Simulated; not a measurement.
The system is SbAs.

```
Sb As
1.0
     2.03271    1.17359    3.71659
    -2.03271    1.17359    3.71659
     0.00000   -2.34718    3.71659
Sb As
1 1
Cartesian
  0.0000 0.0000 8.5954
  0.0000 0.0000 2.5544
```

The cell is a database's computed one.

```yaml
Program: an electronic-structure code
Task: relaxation of cell and atoms
Functional: RPBE
Dispersion: D4
Potentials_or_basis: built-in PAW
Cutoff: "420 eV (not typed: the program's choice for these potentials)"
k_mesh: 8 × 8 × 8
Occupations: fermi-dirac, width 0.05 eV
Spin: no spin polarisation
```

At the start: volume 26.60 Å³/atom.

Where does the relaxation end?

It ends after 7 steps and the volume is 24.09 Å³/atom (-9.4 %); space group R3m (No. 160, to 0.05 Å).

Step by step:
```csv
step,energy change (eV),largest force (eV/Å),volume (Å³)
1,0.0000,0.2499,53.20
2,-0.0614,0.1208,46.99
3,-0.0798,0.0244,48.34
4,-0.0826,0.0054,48.11
5,-0.0830,0.0019,48.17
6,-0.0830,0.0015,48.18
7,-0.0822,0.0015,48.18
```

Final structure:
```
Sb As
1.0
     2.01460    1.16313    3.42669
    -2.01460    1.16313    3.42669
     0.00000   -2.32626    3.42669
Sb As
1 1
Direct
  0.76382 0.76382 0.76382
  0.23618 0.23618 0.23618
```

Caveat: the plane-wave basis is chosen anew once the cell has moved, so the energies of steps on either side of that aren't comparable; pairwise dispersion overbinds metals, which lowers pressure and volume; the PAW data sets come from PBE, with cores solved anew for the run's functional, which leaves a small shift of forces and pressure.

The RPBE+D4 cell relaxation behind this (2 atoms in its input) took 21 s on 2 threads of AMD EPYC 7B13 (Zen 3), with a peak memory of 0.46 GiB. The command was `dft run input.yaml --threads 2 --pin off --max-ram 5120MiB --backend cpu --events-out ev --progress --plain --runs-dir out`. The host was shared with other jobs. The program was a development build.
